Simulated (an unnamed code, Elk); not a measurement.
**CuCl: quadrupole couplings from first principles**

```xyz
2
Lattice="1.9053 1.1000 3.0543 -1.9053 1.1000 3.0543 0.0000 -2.2000 3.0543" Properties=species:S:1:pos:R:3 pbc="T T T"
Cu    0.0000    0.0000    0.1036
Cl    0.0000    0.0000    6.9244
```

Atoms are numbered in the order listed.

Structure from Materials Project entry mp-22914 (possibly hypothetical), not relaxed further.

Methods: DFT, r2SCAN, all-electron PAW with datasets made for the crystal, scalar-relativistic (unnamed code); DFT, PBE, all-electron APW+lo, Dirac cores, scalar-relativistic bands (Elk 11.2.3 with local patches); DFT, PBE, all-electron APW+lo, Dirac cores, scalar-relativistic bands with second-variational spin-orbit coupling (Elk 11.2.3 with local patches); DFT, r2SCAN, PAW with the unnamed code's default frozen-core files, scalar-relativistic (unnamed code).

For the crystal-made all-electron datasets (AE datasets): a Γ-centred 10×10×10 k mesh, Fermi–Dirac smearing of 0.03 eV, cutoff 300 eV (chosen by the program for this cell), no spin polarisation. Elk uses a Γ-centred 8×8×8 k mesh, Fermi–Dirac smearing of 0.0272 eV, R·Kmax = 8 on the mean sphere radius, lmax = 10; local orbitals for empty d or f shells were added to the species files; the unnamed code's LAPW agrees with Elk's plain run of this crystal within 0.15 eV in the gap (where the two part, Elk's levels and gaps are left out). Elk uses a Γ-centred 8×8×8 k mesh, Fermi–Dirac smearing of 0.0272 eV, R·Kmax = 8 on the mean sphere radius, lmax = 10; local orbitals for empty d or f shells were added to the species files; the unnamed code's LAPW agrees with Elk's plain run of this crystal within 0.15 eV in the gap (where the two part, Elk's levels and gaps are left out); second-variational spin–orbit splittings of p shells run somewhat low. PAW takes a cutoff of 500 eV at this cell (files made with PBE, cores remade for this functional). The unnamed-code runs share mesh, smearing and spin set-up.

Vzz is the principal value of largest size of the traceless field-gradient tensor, in 10²¹ V/m², and η = (Vxx − Vyy)/Vzz with |Vzz| ≥ |Vyy| ≥ |Vxx|.

```tsv
site	site symmetry	Vzz (η), AE datasets r²SCAN	Vzz (η), Elk PBE	Vzz (η), Elk PBE + SOC	Vzz (η), PAW r²SCAN
Cu1	3m	0.51 (η = 0.00)	0.38 (η = 0.00)	0.38 (η = 0.00)	0.50 (η = 0.00)
Cl2	3m	-0.96 (η = 0.00)	-1.02 (η = 0.00)	-1.02 (η = 0.00)	-0.96 (η = 0.00)
```

(1) Taking Q(Cu-63) = -0.22 b, what quadrupole coupling constant follows at Cu1 from AE datasets r²SCAN?

(2) Taking Q(Cl-35) = -0.0817 b, what quadrupole coupling constant follows at Cl2 from AE datasets r²SCAN?

Results:

(1) Cq = eQVzz/h = 24.180 MHz × -0.22 × (0.51) = -2.71 MHz.

(2) Cq = eQVzz/h = 24.180 MHz × -0.0817 × (-0.96) = 1.9 MHz.

Wall time of the runs with 2 atoms in the input: unnamed code (3 runs), 31 to 74 s each on one thread (processor not recorded). Each time covers all that its run computed. Some hosts were shared, and the unnamed code was a development build.
